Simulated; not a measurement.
# Sn2Pt: what symmetry allows forces and stress to be

```
CELL_PARAMETERS angstrom
0.00000 3.31903 3.31903
3.31903 0.00000 3.31903
2.93353 2.93353 0.38550
ATOMIC_POSITIONS crystal
Sn 0.23776 0.23776 0.28672
Sn 0.75908 0.75908 0.72276
Pt 0.00316 0.00316 0.99052
```

Level of theory: DFT PBE, scalar-relativistic, plane waves, PAW.

Settings: cutoff 420 eV, Γ-centred mesh 12×12×12 on the computed 3-atom cell, Gaussian smearing of 0.10 eV; no spin polarisation.

This distorted cell has space group R3m, with 6 operations.

**Question.** Without a calculation: in which directions can each atom feel a force?

**Answer.** A force must be left unchanged by every operation that keeps its atom in place, so it lies in the space that those operations leave fixed. Atoms that the group maps onto each other feel forces of one size.
```json
{"atom": "Sn1", "site symmetry": "3m", "operations at the site": "6", "equivalent to atom": "1", "allowed force (Cartesian)": "along (0.58, 0.58, -0.58)"}
{"atom": "Sn2", "site symmetry": "3m", "operations at the site": "6", "equivalent to atom": "2", "allowed force (Cartesian)": "along (0.58, 0.58, -0.58)"}
{"atom": "Pt3", "site symmetry": "3m", "operations at the site": "6", "equivalent to atom": "3", "allowed force (Cartesian)": "along (0.58, 0.58, -0.58)"}
```

That leaves 3 independent force components of 9, tied by 1 condition that the forces sum to zero, so 2 remain. A relaxation in this cell that keeps the symmetry moves the atoms in these directions alone.

**Question.** And the stress tensor?

**Answer.** It must be invariant under the point group, which leaves 2 independent components: xx = yy, xx = zz, yy = zz, yz = xz. Further linear relations between components hold in this frame.

**Question.** Do the computed values obey this?

**Answer.** Yes. Forces (eV/Å):
```
Sn1 -5.218 -5.218  5.218
Sn2  3.634  3.634 -3.634
Pt3  1.584  1.584 -1.584
```

Stress (GPa, compression positive, xx yy zz yz xz xy): 39.83 39.83 39.83 -28.05 -28.05 28.05. The program imposes the same operations on density, forces and stress, so this confirms the analysis and is no independent test of the calculation.

Spin–orbit coupling is left out, which can shift energies with elements as heavy as these.

Cost: the PBE single point behind this (3 atoms in its input) took 30 s (wall time) on one thread (processor not recorded). The command was `dft run input.yaml --threads 1 --pin off --max-ram 1331MiB --backend cpu --events-out ev --progress --plain --runs-dir out`. The program was a development build.
